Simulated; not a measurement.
Predict the output of the script below (unnamed code's Python interface).

`scbo3.vasp`
```text
ScBO3
1.0
   2.37400000    1.37062954    5.08733333
  -2.37400000    1.37062954    5.08733333
   0.00000000   -2.74125908    5.08733333
Sc B O
2 2 6
Direct
   0.00000000    0.00000000    0.00000000
   0.50000000    0.50000000    0.50000000
   0.25000000    0.25000000    0.25000000
   0.75000000    0.75000000    0.75000000
   0.96038000    0.53962000    0.25000000
   0.25000000    0.96038000    0.53962000
   0.53962000    0.25000000    0.96038000
   0.03962000    0.46038000    0.75000000
   0.75000000    0.03962000    0.46038000
   0.46038000    0.75000000    0.03962000
```

The script, `scf_scbo3.py`:
```python
# -*- coding: utf-8 -*-
"""Single point of ScBO3."""

import warnings

import dft as az
from ase.io import read
import numpy as np
from pymatgen.core import Structure
from scipy.ndimage import map_coordinates

SETTINGS = {
    "functional": "PBEsol",
    "kspacing": 0.36,
    "occupations": "Methfessel-Paxton",
    "width_ev": 0.01,
}


def main():
    warnings.simplefilter("ignore", az.DeckWarning)

    atoms = read("scbo3.vasp", format="vasp")
    structure = az.Crystal.from_ase(atoms)

    # the calculation
    model = (
        structure.calculation()
        .functional(SETTINGS["functional"])
        .kpoints(spacing=SETTINGS["kspacing"])
        .occupations(SETTINGS["occupations"], width=SETTINGS["width_ev"])
        .density_of_states(method="smearing", broadening_width=0.3, nscf_kmesh_spacing=0.24)  # states per eV and cell
        .band_table()  # levels at the mesh points
        .density()  # keep the density on its grid
        .electric_field_gradient()
    )
    session = model.session()
    planned = session.plan(threads=1)
    outcome = planned.execute()
    report = outcome.report

    print(f"free energy      {report['free_energy_ev']:.5f} eV")
    print(f"per atom         {report['free_energy_ev'] / len(outcome.lattice.sites):.5f} eV")
    print(f"SCF iterations   {report['n_iterations']}  (converged: {report['converged']})")

    dos = outcome.density_of_states()
    energy = np.asarray(dos.energies_ev) - dos.fermi_ev
    top = min(levels[-1] for levels in report["eigenvalues_ev"]) - dos.fermi_ev  # the computed bands end here
    total = np.asarray(dos.spin_summed_g_bin_mean_per_ev)
    print("E - E_F (eV)   states/eV")
    for e in np.arange(-8, min(6, top), 0.5):
        print(f"{e:8.1f} {np.interp(e, energy, total):12.3f}")

    final = Structure(outcome.lattice.cell_ang, [s.symbol for s in outcome.lattice.sites], [s.position_frac for s in outcome.lattice.sites])
    # smooth valence density along the shortest bond of atom 0
    rho = outcome.density()
    total = sum(channel.density_e_per_ang3 for channel in rho.channels[:2])
    grid_cell = np.asarray(rho.fft_grid_basis) @ outcome.lattice.cell_ang
    partner = min(final.get_neighbors(final[0], 5.0), key=lambda n: n.nn_distance)
    line = np.linspace(final[0].coords, partner.coords, 13)
    points = (line @ np.linalg.inv(grid_cell)) * rho.dims
    values = map_coordinates(total, points.T, order=3, mode="grid-wrap")
    print(f"from {final[0].specie} to {partner.specie}, {partner.nn_distance:.3f} A")
    for t, value in zip(np.linspace(0, partner.nn_distance, 13), values):
        print(f"{t:7.3f} A  {value:9.4f} e/A^3")

    # band edges over the mesh points; the true edges can lie between them
    levels = np.array(report["eigenvalues_ev"])
    filled = round(report["n_electrons"] / 2)
    top, bottom = levels[:, filled - 1], levels[:, filled]
    print("top of band", filled, "at k =", report["kpoints_frac"][top.argmax()], f"{top.max():.4f} eV")
    print("bottom of band", filled + 1, "at k =", report["kpoints_frac"][bottom.argmin()], f"{bottom.min():.4f} eV")
    print(f"gap by band count {bottom.min() - top.max():.3f} eV, least direct gap {(bottom - top).min():.3f} eV")

    for row in report["efg"]:
        print({k: round(v, 4) if isinstance(v, float) else v for k, v in row.items() if not isinstance(v, (list, dict))})


if __name__ == "__main__":
    main()
```

```console
$ python scf_scbo3.py
free energy      -7908.64342 eV
per atom         -790.86434 eV
SCF iterations   7  (converged: True)
E - E_F (eV)   states/eV
    -8.0        4.471
    -7.5        4.616
    -7.0        7.927
    -6.5        7.618
    -6.0        4.205
    -5.5        2.667
    -5.0        1.959
    -4.5        6.106
    -4.0        8.413
    -3.5        7.867
    -3.0        7.765
    -2.5        6.515
    -2.0        1.695
    -1.5        0.006
    -1.0        0.000
    -0.5        0.000
     0.0        0.000
     0.5        0.000
     1.0        0.000
     1.5        0.002
     2.0        0.612
     2.5        8.063
     3.0       11.935
     3.5        3.319
     4.0        0.374
     4.5        4.187
from Sc to O, 2.120 A
  0.000 A     7.2789 e/A^3
  0.177 A     7.2433 e/A^3
  0.353 A     6.3524 e/A^3
  0.530 A     4.1658 e/A^3
  0.707 A     1.9450 e/A^3
  0.883 A     0.7644 e/A^3
  1.060 A     0.4810 e/A^3
  1.237 A     0.6584 e/A^3
  1.413 A     1.2698 e/A^3
  1.590 A     2.7953 e/A^3
  1.767 A     5.2384 e/A^3
  1.943 A     7.1278 e/A^3
  2.120 A     7.6824 e/A^3
top of band 32 at k = [0.0, 0.4, -0.4] 6.8436 eV
bottom of band 33 at k = [0.0, 0.4, 0.4] 11.1988 eV
gap by band count 4.355 eV, least direct gap 4.416 eV
{'site': 1, 'element': 'Sc', 'v_zz_1e21_v_m2': -1.9798, 'eta': 0.0, 'by_run_symmetry': 'allowed', 'electrostatic_potential_v': -2367.9712}
{'site': 2, 'element': 'Sc', 'v_zz_1e21_v_m2': -1.9798, 'eta': 0.0, 'by_run_symmetry': 'allowed', 'electrostatic_potential_v': -2367.9712}
{'site': 3, 'element': 'B', 'v_zz_1e21_v_m2': 2.6145, 'eta': 0.0, 'by_run_symmetry': 'allowed', 'electrostatic_potential_v': -324.2116}
{'site': 4, 'element': 'B', 'v_zz_1e21_v_m2': 2.6145, 'eta': 0.0, 'by_run_symmetry': 'allowed', 'electrostatic_potential_v': -324.2116}
{'site': 5, 'element': 'O', 'v_zz_1e21_v_m2': -5.3524, 'eta': 0.8455, 'by_run_symmetry': 'allowed', 'electrostatic_potential_v': -622.7029}
{'site': 6, 'element': 'O', 'v_zz_1e21_v_m2': -5.3524, 'eta': 0.8455, 'by_run_symmetry': 'allowed', 'electrostatic_potential_v': -622.7029}
{'site': 7, 'element': 'O', 'v_zz_1e21_v_m2': -5.3524, 'eta': 0.8455, 'by_run_symmetry': 'allowed', 'electrostatic_potential_v': -622.7029}
{'site': 8, 'element': 'O', 'v_zz_1e21_v_m2': -5.3524, 'eta': 0.8455, 'by_run_symmetry': 'allowed', 'electrostatic_potential_v': -622.7029}
{'site': 9, 'element': 'O', 'v_zz_1e21_v_m2': -5.3524, 'eta': 0.8455, 'by_run_symmetry': 'allowed', 'electrostatic_potential_v': -622.7029}
{'site': 10, 'element': 'O', 'v_zz_1e21_v_m2': -5.3524, 'eta': 0.8455, 'by_run_symmetry': 'allowed', 'electrostatic_potential_v': -622.7029}
```

Reading the output:
- Absolute energies stand on the zero of these potentials, so only differences at equal settings mean something.
- No spin polarisation was allowed.
- Along an axis with an odd division the mesh misses the point at one half; a gap read on a finite mesh is an upper bound on this functional's gap.
- Semilocal gaps usually lie well under measured ones.
- In a crystal with a gap the Fermi level's place inside it depends on smearing and mesh.
- The crystal has a gap of about 4.36 eV on the mesh; any density of states at or just above the Fermi level is the tail of the broadening.
- Grid values close to the nuclei reflect the PAW or pseudopotential construction, not the all-electron fields.
- The structure is a deposited one; some such entries were measured under pressure or heat, so a shift against it needn't be the functional's error alone.
- Levels are Kohn-Sham eigenvalues on this mesh.
- The computed bands are complete only to about 5.0 eV above the Fermi level; beyond that the density of states is undercounted.
- Run time: 11 s on 1 thread of Arm Neoverse V1 (shared host), peak memory 0.55 GiB.

(A comment or docstring line of the script was reworded after the run, the code is as it ran; lines on the test bed's own set-up are left out of the output.)
